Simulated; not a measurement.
Magnetic orders of NaMoO2

The calculation used an electronic-structure code, DFT PBE, scalar-relativistic, plane waves, PAW.

```cif
data_structure
_symmetry_space_group_name_H-M 'P 1'
_symmetry_Int_Tables_number 1
_cell_length_a 5.5432
_cell_length_b 5.5432
_cell_length_c 5.5432
_cell_angle_alpha 33.916
_cell_angle_beta 33.916
_cell_angle_gamma 33.916
_cell_volume 47.26
loop_
_atom_site_label
_atom_site_type_symbol
_atom_site_fract_x
_atom_site_fract_y
_atom_site_fract_z
_atom_site_occupancy
Na1 Na 0.50000 0.50000 0.50000 1
Mo1 Mo 0.00000 0.00000 0.00000 1
O1 O 0.26510 0.26510 0.26510 1
O2 O 0.73490 0.73490 0.73490 1
```

| Property | Result |
| --- | --- |
| plane-wave cutoff | 420 eV |
| Γ-centred k-mesh | 12×12×12 |
| occupation rule | Gaussian smearing, 0.01 eV |
| list of starting moments (μB, in atom order) | 0 1 0 0 |
| check for lower electronic states after the SCF | off |

Each order was relaxed in cell and atoms. Site moments are spin moments in atom-centred spheres that scale with the neighbour distance. The states are those that the runs reached from these starts; a lower one can exist. No antiferromagnetic start is among these.

```json
{"start": "no spin", "ends": "non-magnetic", "energy above lowest (meV/atom)": "0.00", "site moments (μB)": "none over 0.05", "gap on mesh (eV)": "metal", "volume (Å³/atom)": "10.57"}
{"start": "ferromagnetic", "ends": "non-magnetic", "energy above lowest (meV/atom)": "0.00", "site moments (μB)": "none over 0.05", "gap on mesh (eV)": "metal", "volume (Å³/atom)": "10.57"}
```

Cost: 2 runs of about 9.2 core-minutes in all, on Arm Neoverse V1 (shared hosts).